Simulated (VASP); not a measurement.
Write the native input for VASP 6.6.1 that does the following.

| Quantity | Value |
| --- | --- |
| Task | single point |
| Functional | PBE |
| Potentials or basis | VASP PAW PBE potentials, release 64 (Ga_d, S) |
| Cutoff | 520 eV |
| k mesh | 5 × 5 × 4 |
| Occupations | fermi-dirac, width 0.1 eV |
| Spin | no spin polarisation |
| Dipole correction | no |
| Further INCAR settings | ALGO = Fast; EDIFF = 1e-06; NBANDS = 55 |

The structure of Ga2S3 lies in POSCAR:

```
Ga2S3
1.0
    0.0000000000      6.4098820000      0.0000000000
    5.5664230000     -3.2049410000      0.0000000000
    3.6423760000      0.0000000000     -6.0214000000
Ga S
4 6
Direct
    0.4444700000      0.0842600000      0.8748800000
    0.6397900000      0.0842600000      0.3748800000
    0.1323200000      0.4005200000      0.8844100000
    0.2682000000      0.4005200000      0.3844100000
    0.0811000000      0.9900000000      0.0162000000
    0.9089000000      0.9900000000      0.5162000000
    0.2453000000      0.6756000000      0.5001000000
    0.4303000000      0.6756000000      0.0001000000
    0.7581000000      0.3482000000      0.9916000000
    0.5901000000      0.3482000000      0.4916000000
```

These files were run (other wordings do the same):

INCAR

```
ALGO = Fast ; EDIFF = 1E-6
ENCUT = 520 ; GGA = PE
ISIF = 2 ; ISMEAR = -1
LASPH = True ; LCHARG = False
LREAL = False ; LWAVE = False
NBANDS = 55 ; NELM = 100
PREC = Accurate ; SIGMA = 0.1
```

KPOINTS

```
k-points
0
Gamma
  5 5 4
```

Potentials or basis: VASP PAW PBE potentials, release 64 (Ga_d, S).

Run with:

```bash
$ cat potpaw_PBE.64/Ga_d/POTCAR potpaw_PBE.64/S/POTCAR > POTCAR
$ mpirun -np 1 vasp_std > vasp.out
```

Results of the run:

| Property | Result |
| --- | --- |
| Pressure | 2.9 GPa |
| Largest force | 0.220 eV/Å |
| Band gap on the k mesh | 1.87 eV, direct |

Run time: 4.5 min on 1 thread of Intel(R) Xeon(R) 6975P-C (Granite Rapids), on a shared host, peak memory 0.51 GiB.
